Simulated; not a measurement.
## HCl on several surfaces: where does it stick?

Plane-wave DFT, PBE+D3(BJ), scalar-relativistic PAW potentials, cutoff 420 eV, no spin-orbit coupling; no spin polarisation. One HCl on the relaxed slab of each surface, relaxed from 2 to 3 starts; the lowest end is kept. E_ads counts from the clean slab and the free molecule, negative is bound, no zero-point or thermal terms.

```tsv
surface	area per molecule (Å²)	slab thickness (Å)
Mo (Im-3m)(110), top plane Mo	28	4.4
AlAs (F-43m)(110), top plane AlAs	45	6.0
GaN (P6_3mc)(100), top plane GaN closed with Cl	33	6.5
```

Question: Order the surfaces by binding, and say what becomes of the molecule.

Answer:
| surface | E_ads (eV) | ends as | lowest atom over the slab (Å) |
| --- | --- | --- | --- |
| Mo (Im-3m)(110), top plane Mo | -3.00 | Cl + H | 1.01 |
| AlAs (F-43m)(110), top plane AlAs | -1.74 | Cl + H | 0.71 |
| GaN (P6_3mc)(100), top plane GaN closed with Cl | -0.24 | one piece | 1.40 |

Question: What does that mean for selective growth or etching at 500 K?

Answer: Where it stays in one piece the residence time is τ = 10⁻¹³ s × exp(−E_ads/k_BT): GaN (P6_3mc)(100), top plane GaN closed with Cl 10^-11 s. Where it came apart without a barrier in the relaxation, the energy is that of a reaction, and the way back is recombination. The spread of 2.76 eV between the strongest and the weakest surface is 64 k_BT, which favours Mo (Im-3m)(110), top plane Mo. Selectivity in a process also hangs on barriers, coverage, defects and the groups that really cover the surface; few starts were tried, so lower ends can exist.

Slabs are thin, meshes coarse (errors of a tenth or two of an eV), and their faces ideal or simply closed, not reconstructed as in a reactor.

Cost: about 150 core-minutes for the runs cited, on Intel Xeon Platinum 8259CL (Skylake/Cascade Lake), Arm Neoverse V2, AMD EPYC 9R45 (Zen 5) (shared hosts).